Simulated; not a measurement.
# VN: energy along a strain

VN, P-6m2, a = 2.734 Å, c = 2.641 Å (as given, not relaxed at this level: -8.5 GPa). This isn't the usual stable structure of the compound. The program: PBEsol, PAW, 420 eV, Γ-centred 18×18×18 mesh on 2 atoms, Gaussian smearing 0.15 eV; no spin polarisation. Cell vectors (Å): 2.734 0.000 0.000; -1.367 2.368 0.000; 0.000 0.000 2.641. The cell is strained by x per cent times the pattern (0 0 1 0 0 0) in the order xx yy zz yz xz xy (engineering shears), with fractional coordinates held. y is the free energy over the start, V0 = 8.549 Å³/atom. Points with a strain past 8.5 % were computed too (3) and aren't used here.

```
x (%) y (meV/atom)
-7.50             ?
-5.00         40.40
-2.50          3.12
 0.00          0.00
 2.50         26.50
 5.00         78.69
 7.50        152.99
```

Problem. Fit y = c1 x + c2 x² + c3 x³ to the other rows, get the stiffness along the pattern, and predict the missing energy.

Solution. Least squares on the rows shown. y = 4.9016 x + 2.3827 x² − 0.042284 x³. The clamped-ion stiffness p·C·p = 2 × 23.83 eV × 160.2 / 8.549 Å³ = 893 GPa, which is C33 in these axes (second derivative at the start, which stands under stress). At x = -7.50 the fit asked for gives 115.10 meV/atom. The run gave 117.15 meV/atom, so the fit is 2.05 meV/atom too low, 1.3 % of the span of the series, against an rms of 0.10 meV/atom on the fitted rows. The row lies outside the fitted range. With a term in x⁴ added, a fit to the same known rows predicts 116.80 meV/atom, so most of the miss is curvature that the known rows already hold.

Cost: 10 runs of about 2.5 core-minutes in all, on AMD EPYC (Zen 3) (shared hosts).